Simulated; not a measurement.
CaNi2:

```
Ni Ca
1.0
     0.00000    3.56266    3.56266
     3.56266    0.00000    3.56266
     3.56266    3.56266    0.00000
Ni Ca
4 2
Direct
  0.12500 0.12500 0.62500
  0.12500 0.62500 0.12500
  0.62500 0.12500 0.12500
  0.12500 0.12500 0.12500
  0.75000 0.75000 0.75000
  0.50000 0.50000 0.50000
```

The cell is a database's computed one.

```yaml
Program: an electronic-structure code
Task: relaxation of cell and atoms
Functional: BLYP
Potentials_or_basis: built-in PAW
Cutoff: "420 eV (not typed: the program's choice for these potentials)"
k_mesh: 7 × 7 × 7
Occupations: fermi-dirac, width 0.05 eV
Spin: collinear spin, ferromagnetic start
Starting_moments: "[1.0, 1.0, 1.0, 1.0, 0.0, 0.0] μB"
```

At the start: volume 15.07 Å³/atom.

Problem. How do energy, volume and symmetry change on relaxing?

Solution. It ends after 7 steps and the volume is 16.20 Å³/atom (+7.5 %); space group Fd-3m (No. 227, to 0.05 Å); moment 0.00 μB per cell.

Step by step:
| step | energy change (eV) | largest force (eV/Å) | volume (Å³) |
| --- | --- | --- | --- |
| 1 | 0.0000 | 0.0000 | 90.44 |
| 2 | -0.1333 | 0.0000 | 96.00 |
| 3 | -0.1366 | 0.0000 | 97.01 |
| 4 | -0.1366 | 0.0000 | 97.12 |
| 5 | -0.1389 | 0.0000 | 97.12 |
| 6 | -0.1389 | 0.0000 | 97.18 |
| 7 | -0.1389 | 0.0000 | 97.18 |

Final structure:
```yaml
crystal:
  lattice:
    - [0.00000, 3.64912, 3.64912]
    - [3.64912, 0.00000, 3.64912]
    - [3.64912, 3.64912, 0.00000]
  atoms:
    - { symbol: Ni, position: [0.12500, 0.12500, 0.62500] }
    - { symbol: Ni, position: [0.12500, 0.62500, 0.12500] }
    - { symbol: Ni, position: [0.62500, 0.12500, 0.12500] }
    - { symbol: Ni, position: [0.12500, 0.12500, 0.12500] }
    - { symbol: Ca, position: [0.75000, 0.75000, 0.75000] }
    - { symbol: Ca, position: [0.50000, 0.50000, 0.50000] }
```

Caveat: the plane-wave basis is chosen anew once the cell has moved, so the energies of steps on either side of that aren't comparable; the PAW data sets come from PBE, with cores solved anew for the run's functional, which leaves a small shift of forces and pressure; the starting moments weren't kept.

Time and hardware: the BLYP cell relaxation behind this (6 atoms in its input) took 2.1 min (wall time) on 2 threads of Arm Neoverse N1, with a peak memory of 0.51 GiB. Command: `dft run input.yaml --threads 2 --pin off --max-ram 5632MiB --backend cpu --events-out ev --progress --plain --runs-dir out`. The host was shared with other jobs. The program was a development build.
